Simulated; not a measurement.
# Si on a P site in AlGaP₂

Level of theory: DFT PBE, scalar-relativistic, plane waves, PAW. Settings: 420 eV cutoff, 2×2×2 k-mesh, shifted by half a step, Gaussian smearing of 0.01 eV, collinear spin in charge 0 alone.

Host crystal, relaxed:

```
Al Ga P
1.0
     3.89608    0.00000    0.00000
     0.00000    3.89608    0.00000
     0.00000    0.00000    5.50200
Al Ga P
1 1 2
Direct
  0.50000 0.50000 0.50000
  0.00000 0.00000 0.00000
  0.00000 0.50000 0.25116
  0.50000 0.00000 0.74884
```

Supercell of 32 atoms, rows in host cell vectors: -2 0 -1; 2 0 -1; 0 -2 1. Atoms relax at the host's cell, keeping the symmetry that the supercell leaves at the site. The cell is small, so energies carry finite-size errors of tenths of an eV. The host's Kohn–Sham gap is 1.63 eV.

Defect: Si on a P site, charge -1.

Command:

```bash
dft run input.yaml --threads 4 --pin off --max-ram 6144MiB --backend cpu --events-out ev --progress --plain --runs-dir out
```

The input:

```yaml
crystal:
  lattice:
    - [-7.7921502857, 0.0, -5.5019999343]
    - [7.7921502857, 0.0, -5.5019999343]
    - [0.0, -7.7921502857, 5.5019999343]
  atoms:
    - { symbol: Al, position: [-0.0011348571, 0.743330285, 0.25] }
    - { symbol: Al, position: [0.2505746639, 0.0006416238, 0.7491889829] }
    - { symbol: Al, position: [0.2502931272, 0.499146295, 0.25] }
    - { symbol: Al, position: [0.743330285, -0.0011348571, 0.25] }
    - { symbol: Al, position: [0.0006416238, 0.2505746639, 0.7491889829] }
    - { symbol: Al, position: [0.5014526409, 0.751385681, 0.7508110171] }
    - { symbol: Al, position: [0.499146295, 0.2502931272, 0.25] }
    - { symbol: Al, position: [0.751385681, 0.5014526409, 0.7508110171] }
    - { symbol: Ga, position: [0.4991191319, 1.0006216911, 0.5008031594] }
    - { symbol: Ga, position: [0.7498185316, 0.2483159725, -0.0008031594] }
    - { symbol: Ga, position: [0.7495586922, 0.7495586922, 0.4990294745] }
    - { symbol: Ga, position: [0.2520606044, 0.2520606044, 0.5016272658] }
    - { symbol: Ga, position: [0.5005292176, 0.5005292176, 0.0009705255] }
    - { symbol: Ga, position: [1.0004333386, 1.0004333386, -0.0016272658] }
    - { symbol: Ga, position: [1.0006216911, 0.4991191319, 0.5008031594] }
    - { symbol: Ga, position: [0.2483159725, 0.7498185316, -0.0008031594] }
    - { symbol: Si, position: [1.0005735107, 1.0005735107, 0.25] }
    - { symbol: P, position: [0.251099523, 0.251099523, 0.7517280431] }
    - { symbol: P, position: [0.2509292908, 0.7490108489, 0.25] }
    - { symbol: P, position: [0.7490108489, 0.2509292908, 0.25] }
    - { symbol: P, position: [0.9993246719, 0.4993246719, 0.75] }
    - { symbol: P, position: [0.4993246719, 0.9993246719, 0.75] }
    - { symbol: P, position: [0.4996190284, 0.4996190284, 0.25] }
    - { symbol: P, position: [0.7493714799, 0.7493714799, 0.7482719569] }
    - { symbol: P, position: [0.0005363901, 0.7493007815, 0.501690051] }
    - { symbol: P, position: [0.2517809318, 0.0008287093, -0.0015434057] }
    - { symbol: P, position: [0.2523721151, 0.5033243375, 0.5015434057] }
    - { symbol: P, position: [0.7493007815, 0.0005363901, 0.501690051] }
    - { symbol: P, position: [0.0008287093, 0.2517809318, -0.0015434057] }
    - { symbol: P, position: [0.4976107305, 0.7488463391, -0.001690051] }
    - { symbol: P, position: [0.5033243375, 0.2523721151, 0.5015434057] }
    - { symbol: P, position: [0.7488463391, 0.4976107305, -0.001690051] }
  host:
    lattice:
      - [3.8960751429, 0.0, 0.0]
      - [0.0, 3.8960751429, 0.0]
      - [0.0, 0.0, 5.5019999343]
    atoms:
      - { symbol: Al, position: [0.5, 0.5, 0.5] }
      - { symbol: Ga, position: [0.0, 0.0, 0.0] }
      - { symbol: P, position: [0.0, 0.5, 0.2511565554] }
      - { symbol: P, position: [0.5, 0.0, 0.7488434446] }
total_charge: -1
basis:
  ecutwfc: 420
  xc_grid: 2
kpoints:
  mp_grid: { grid: [2, 2, 2], shift: [0.5, 0.5, 0.5] }
hamiltonian:
  xc: pbe
scf:
  occupations: { method: gaussian, width: 0.01 }
output:
  forces: true
  stress: false
  eigenvalues: true
  charged_corrections:
    defect_position: [0.99942172, 0.99942172, 0.25]
    epsilon: [[11.5754, 0.0, 0.0], [0.0, 11.5754, 0.0], [0.0, 0.0, 11.6347]]
  write_density: true
  write_potential: true
  elf: true
  volumetric_format: npy
relax:
  adjacent_minimum: "off"
  f_tol: 0.025
  max_steps: 45
```

From the output:

```
Warning: RAYON_NUM_THREADS=4 ignored (pool sized by the plan → 4); use --threads N
Crystal: 32 atoms, lattice volume = 668.137 Å³
Basis set: ecut = 420 eV, 13067 PW (Γ), exchange–correlation on 128×128×128 points (8 copies of the dense FFT grid, shifted against one another)
Bands: 136, of which v1, the nominal top of the filled ones, is band 104 counted from 1 (103 counted from 0)
Symmetry: 4 space group operations
Space group: Fmm2 (ITA 42), of the structure as read, at distance tolerance 8.7e-5 Å
k-points: 3 of 8 (time reversal used)
relax step   1: F+E_penalty+E_count = -46543.83782912 eV  Δ(F+E_penalty+E_count) = +0.000e0 eV  max|allowed force component| = 4.346e-1 eV/Å  Δτ_max = 0.0000 Å
relax step   2: F+E_penalty+E_count = -46543.89235125 eV  Δ(F+E_penalty+E_count) = -5.452e-2 eV  max|allowed force component| = 5.960e-2 eV/Å  Δτ_max = 0.0441 Å
relax step   3: F+E_penalty+E_count = -46543.89394402 eV  Δ(F+E_penalty+E_count) = -1.593e-3 eV  max|allowed force component| = 1.064e-2 eV/Å  Δτ_max = 0.0060 Å
SCF converged after 6 iterations
Free energy (F): -46543.893944 eV
E sigma→0 (E₀):  -46543.893944 eV
Fermi energy:    6.626905 eV
```

The relaxation gained 0.06 eV in 3 steps. Time: 40 s on 4 threads of Arm Neoverse V2 (shared host), peak memory 1.6 GiB.